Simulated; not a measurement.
# Os: stiffness from a series of strains

```yaml
crystal:
  lattice:
    - [2.73410, 0.00000, 0.00000]
    - [-1.36705, 2.36780, 0.00000]
    - [0.00000, 0.00000, 4.31970]
  atoms:
    - { symbol: Os, position: [0.33333, 0.66667, 0.25000] }
    - { symbol: Os, position: [0.66667, 0.33333, 0.75000] }
```

Atoms are numbered in the order listed.

The cell comes from COD entry 9017843, which wasn't checked; take it as a given geometry.

Spin–orbit coupling is left out, though it moves levels of the heavy atoms by tenths of an eV or more.

These are results of DFT, PBE, all-electron LAPW, scalar-relativistic, not measurements.

Settings: a Γ-centred 15×15×9 k mesh, Fermi–Dirac smearing of 0.05 eV, basis error target 0.5 meV/atom, no spin polarisation.

The strain is applied along the Cartesian axes of the cell as listed (the other components stay zero). Fractional coordinates are held (clamped ions).

σ is the change of stress from the unstrained cell, whose pressure is 8.64 GPa (positive in compression); in σ tension is positive, so slopes are stress–strain coefficients at that pressure. In a metal the k mesh adds noise.

Only quantities that a quadratic follows smoothly over the whole series are listed; rougher ones are left out.

```
εxx = εyy  σzz (GPa)  σxx (GPa)
  -0.0300     -16.19     -37.76
  -0.0200     -10.41     -23.64
  -0.0100      -4.96     -11.14
   0.0000       0.00       0.00
   0.0100       4.59       9.84
   0.0300      13.14      25.96
```

Problem. Fit the series and read off the stiffness at zero strain.

Solution. Least-squares fits y = p0 + p1 x + p2 x² to the rows give σzz (GPa): p1 = 488, p2 = -1700; σxx (GPa): p1 = 1060, p2 = -6600. So C13 + C23 = 488 GPa and C11 + C12 = 1059 GPa, for these axes.

Problem. One run, at εxx = εyy = 0.0200, is withheld. Predict its row.

Solution. The fits give 9.07, 18.59; the run gave 8.97, 18.45.

Cost: 7 timed runs behind this (inputs of 2 atoms) took 38 to 72 s of wall time each (median 40 s), on one thread of Intel Xeon 6975P-C (Granite Rapids), where recorded. Some hosts were shared, and the program was a development build.
